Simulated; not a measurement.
input.yaml:

```yaml
crystal:
  lattice:
    - [3.3054657382, 0.0, 0.0]
    - [0.0, 3.7849384671, 0.0]
    - [0.0, 0.0, 8.9171941556]
  atoms:
    - { symbol: Fe, position: [0.5, 0.0, 0.103792043], spin: 3.89, spin_axis: [0.0, 0.0, 1.0] }
    - { symbol: Fe, position: [0.0, 0.5, 0.896207957], spin: 3.89, spin_axis: [0.0, 0.0, 1.0] }
    - { symbol: Cl, position: [0.0, 0.0, 0.2983636763] }
    - { symbol: Cl, position: [0.5, 0.5, 0.7016363237] }
    - { symbol: O, position: [0.0, 0.0, 0.945906129] }
    - { symbol: O, position: [0.5, 0.5, 0.054093871] }
basis:
  ecutwfc: 420
  ecutrho_ratio: 4
kpoints:
  mp_grid: { grid: [8, 8, 4] }
hamiltonian:
  xc: pbe
scf:
  occupations: { method: gaussian, width: 0.05 }
output:
  forces: true
  stress: true
  eigenvalues: true
  populations: true
magnetization:
  noncollinear: true
  spin_orbit: true
```

Launched as:
```sh
dft run input.yaml --threads 4 --pin off --max-ram 7168MiB --backend cpu --events-out ev --progress --plain --runs-dir out
```

The chain of runs began from a cell as deposited in COD, expanded in volume. The relaxation kept the space group but changed the cell's proportions, one axis by 9 % at equal volume, so the results may not describe the measured structure. The database's entry of this formula in the relaxed cell's space group, Pmmn, has axes of 3.302 × 3.780 × 7.917 Å and 16.47 Å³/atom (1970), the relaxed one 3.305 × 3.785 × 8.742 Å and 18.23.

Question: Predict the main results.

Answer: Pressure -1.3 GPa, gap on the mesh zero (metallic), site spin moments Fe 3.57; Cl 0.27; O 0.75 μB, largest force component 0.297 eV/Å (PBE+SOC).

The output:

```
Pseudopotentials: kind: paw_fr
Pseudopotential: Fe, paw_fr, valence charge 16, recommended cutoff 420 eV (normal), Fe.paw#standard-fr
Pseudopotential: Cl, paw_fr, valence charge 7, recommended cutoff 420 eV (normal), Cl.paw#standard-fr
Pseudopotential: O, paw_fr, valence charge 6, recommended cutoff 420 eV (normal), O.paw#standard-fr
Crystal: 6 atoms, lattice volume = 111.563 Å³
Basis set: ecut = 420 eV, 2211 PW (Γ), exchange–correlation on 48×54×120 points (8 copies of the dense FFT grid, shifted against one another)
Bands: 70, of which v1, the nominal top of the filled ones, is band 58 counted from 1 (57 counted from 0)
Symmetry: 4 space group operations + 4 with time reversal
Magnetic group: BNS 59.409 (UNI 507), of the structure as read, at distance tolerance 4.8e-5 Å
k-points: 75 of 256 (time reversal used)
Projection manifold: j_resolved (fully-relativistic pseudo-atomic orbitals)
Initial density: superposition of atomic densities (chi_scale 0.1, normalization cell, long waves kept (reshape's long-wave potential 0.21 eV rms))
Starting moments: Σ|m| = 7.78 μB on 2 of 6 sites
Initial wavefunctions: pseudopotential atomic-orbital guess
Functional: x = pbe(κ = 0.804, μ = 0.21951), c = pbe(β = 0.06672)
```

SCF trace (energy estimate counted from the last row):
| iteration | ΔE (eV) | density residual (eV) | M (μB) |
| --- | --- | --- | --- |
| 1 | -3.754 | 1.02e2 | 3.24e0 |
| 2 | -2.776 | 1.88e1 | 8.77e0 |
| 3 | -0.148 | 7.81e0 | 8.76e0 |
| 4 | 0.233 | 3.38e0 | 8.88e0 |
| 5 | 0.344 | 5.51e-2 | 8.57e0 |
| 6 | 0.135 | 1.84e-1 | 8.63e0 |
| 7 | 0.077 | 4.33e-2 | 8.65e0 |
| 8 | 0.029 | 8.91e-3 | 8.70e0 |
| 9 | 0.016 | 5.56e-4 | 8.68e0 |
| 10 | 0.008 | 1.46e-3 | 8.71e0 |
| 11 | -9.6e-05 | 1.53e-2 | 8.69e0 |
| 12 | -5.7e-04 | 6.32e-3 | 8.78e0 |
| 13 | -9.0e-04 | 7.00e-3 | 8.81e0 |
| 14 | -4.6e-05 | 3.61e-5 | 8.78e0 |
| 15 | 1.2e-05 | 4.15e-6 | 8.79e0 |
| 16 | 2.0e-06 | 7.25e-7 | 8.79e0 |
| 17 | 1.0e-06 | 1.24e-7 | 8.79e0 |
| 18 | 0.000 | 1.58e-8 | 8.79e0 |

```
SCF 1 converged in 18 iterations: F = -12255.884927 eV  dr2 = 1.58e-8
SCF converged after 18 iterations
Magnetization: |M| = 8.7948 μB,  M = ( 0.0000, +0.0000, +8.7948) μB
Absolute magnetization: 8.8062 μB (∫|m|, with the PAW one-centre terms)
  site 0: m = ( 0.0000, +0.0000, +3.4019) μB, |m| = 3.4019 μB  (R = 0.80 Å)
  site 1: m = ( 0.0000, +0.0000, +3.4019) μB, |m| = 3.4019 μB  (R = 0.80 Å)
  site 2: m = (+0.0000, +0.0000, +0.2328) μB, |m| = 0.2328 μB  (R = 0.99 Å)
  site 3: m = ( 0.0000,  0.0000, +0.2328) μB, |m| = 0.2328 μB  (R = 0.99 Å)
  site 4: m = (+0.0000,  0.0000, +0.2883) μB, |m| = 0.2883 μB  (R = 0.80 Å)
  site 5: m = ( 0.0000,  0.0000, +0.2883) μB, |m| = 0.2883 μB  (R = 0.80 Å)
Free energy (F): -12255.884927 eV
E sigma→0 (E₀):  -12255.881826 eV
Entropy (-TS):   -0.006201 eV (-1.033 meV/atom)
Fermi energy:    4.713364 eV
--- Forces (eV/Å), atoms counted from 1 ---
  atom   1  Fe     0.00000000     0.00000000     0.07001461
  atom   2  Fe     0.00000000     0.00000000    -0.07001461
  atom   3  Cl     0.00000000     0.00000000    -0.29656457
  atom   4  Cl     0.00000000     0.00000000     0.29656457
  atom   5  O      0.00000000     0.00000000     0.11158259
  atom   6  O      0.00000000     0.00000000    -0.11158259
--- Stress (GPa, compression-positive) ---
       -1.142161       0.000000       0.000000
        0.000000      -0.598365       0.000000
        0.000000       0.000000      -2.181673
  P = ⅓ Tr σ = -1.3074 GPa (-13.074 kbar)
--- Löwdin populations: 6 sites ---
  site symbol       q [e]
     0     Fe     14.6496
     1     Fe     14.6496
     2     Cl      7.3576
     3     Cl      7.3576
     4      O      6.8491
     5      O      6.8491
```

It ran for 81 s on 4 threads of Arm Neoverse V2, with other jobs on the host, peak memory 1.5 GiB.

Absolute energies hang on the potentials; compare differences alone.

Site moments are of spin, integrated over Gaussian weights of 0.5 Å, which gives about a tenth less on f atoms than spheres do. The structure is built of weakly bound layers, and this functional has no dispersion term, so their spacing and all that hangs on it (volume, the soft elastic constants, low modes, dielectric constants) are poorly given. Compounds of this kind are often insulators, Mott or charge-transfer ones with an open 3d shell, so the metal found may come from the functional, which lacks a U or exact exchange, or from the structure. No antiparallel order was tried.
